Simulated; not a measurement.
## FeGe2 (I4/mcm): electronic heat capacity from the density of states

The calculation used an electronic-structure code, DFT PBE, scalar-relativistic, plane waves, PAW.

Settings: cutoff 420 eV, Γ-centred mesh 10×10×10 on the computed 6-atom cell, Gaussian smearing of 0.10 eV; collinear spin from starting moments 1.48 1.48 0 0 0 0 μB.

Relaxed cell: I4/mcm, a = 5.911 Å, b = 5.911 Å, c = 4.941 Å, α = 90.00°, β = 90.00°, γ = 90.00°, 6 atoms in the primitive cell. Whether it is the stable form of this composition wasn't checked.

The density of states at the Fermi level is 2.738 states/eV in the cell of 6 atoms (2 formula units; both spins, tetrahedra on a 15×15×15 mesh). The run ends with a moment of 2.43 μB a cell (largest on a site 1.34 μB), and the figure is for this state; a paramagnetic sample can have a quite different one. Another magnetic order, if the compound takes it, can change N(E_F) and the shape of the cell a good deal.

**Question.** What Sommerfeld coefficient does this give?

**Answer.** Per formula unit N(E_F) = 1.369 states/eV. γ = (π²/3) k_B² N(E_F) N_A = 2.357 mJ/(mol K²) per state/eV, so γ = 3.2 mJ/(mol K²), a mole of formula units. This is the bare band result: a measured γ of the same phase and magnetic order is as a rule larger by a factor 1 + λ from phonons and spin fluctuations. N(E_F) at one energy is sensitive to the mesh where the density of states has sharp peaks.

Only parallel moments were tried here.

Only this magnetic start was tried.

Cost: 1 run of about 4.5 core-minutes, on Arm Neoverse V1 (shared hosts).